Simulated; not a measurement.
## ZrS$_{2}$: an elastic constant from a strain scan

Level of theory: DFT PBE+D3(BJ), scalar-relativistic, plane waves, PAW. Cutoff 420 eV, Γ-centred 12×12×6 k-points, Gaussian smearing of 0.05 eV. No spin polarisation. Energies are free energies at this smearing, counted from the undisturbed cell; pressure is positive in compression.

Zero of the scan (relaxed at this level):

```yaml
crystal:
  lattice:
    - [3.63502, 0.00000, 0.00000]
    - [-1.81751, 3.14802, 0.00000]
    - [0.00000, 0.00000, 5.72275]
  atoms:
    - { symbol: Zr, position: [0.00000, 0.00000, 0.00000] }
    - { symbol: S, position: [0.33333, 0.66667, 0.25525] }
    - { symbol: S, position: [0.66667, 0.33333, 0.74475] }
```

The cell is strained by ε times the Voigt pattern (1, 0, 0, 0, 0, 0) (xx, yy, zz, yz, xz, xy; engineering shear) with fractional coordinates fixed. The cell holds 3 atoms in V0 = 65.49 Å³. The stress column is τ = (1/V0) dE/dε, got from the stress tensor σ (compression positive) at each point as −det(1 + εP) σ : P(1 + εP)⁻¹, with P the pattern as a tensor.

```
      ε  ΔE (meV/atom)  τ (GPa)
-0.1000        156.637  -25.462
-0.0750         83.279  -17.729
-0.0500         34.884  -10.859
-0.0250          8.184   -4.973
 0.0000          0.000    0.033
 0.0250          7.529    4.269
 0.0500         28.330    7.840
 0.0750         60.288   10.834
 0.0875         79.870   12.140
 0.1000              ?        ?
```

Task: Which combination of elastic constants does this scan measure, and how large is it?

Result: For small ε, τ = τ0 + Kε with K = pᵀCp, which for this pattern is C11 in the Cartesian frame shown. The parabola through τ at ε = -0.0250, 0 and 0.0250 has slope K = 185 GPa at zero. The energies per cell, E = NΔE, of the same two points give K = 2[E(ε₊)/ε₊ − E(ε₋)/ε₋]/[(ε₊ − ε₋)V0] = 185 GPa, in agreement. These are clamped-ion values.

Task: Predict the withheld row at ε = 0.1000 from the harmonic law, and compare.

Result: ΔE = V0(τ0 ε + Kε²/2)/N = 126.371 meV/atom and τ = 18.52 GPa. The calculation gives 101.575 meV/atom and 13.33 GPa: the energy lies 20 % below the harmonic value, as bonds soften when stretched.

Forces appear on the atoms along this scan, and letting them relax would lower the energy and soften the response. The gap closes along the scan, which can put kinks into the curve.

Run times: 10 of the runs behind this (PBE+D3(BJ) single point; inputs of 3 atoms) took 6.9 to 27 s of wall time each (median 17 s), on one thread of AMD EPYC 7R43 (Zen 3). Launch command: `dft run input.yaml --threads 1 --pin off --max-ram 2560MiB --backend cpu --events-out ev --progress --plain --runs-dir out`. The hosts were shared, and the program was a development build.
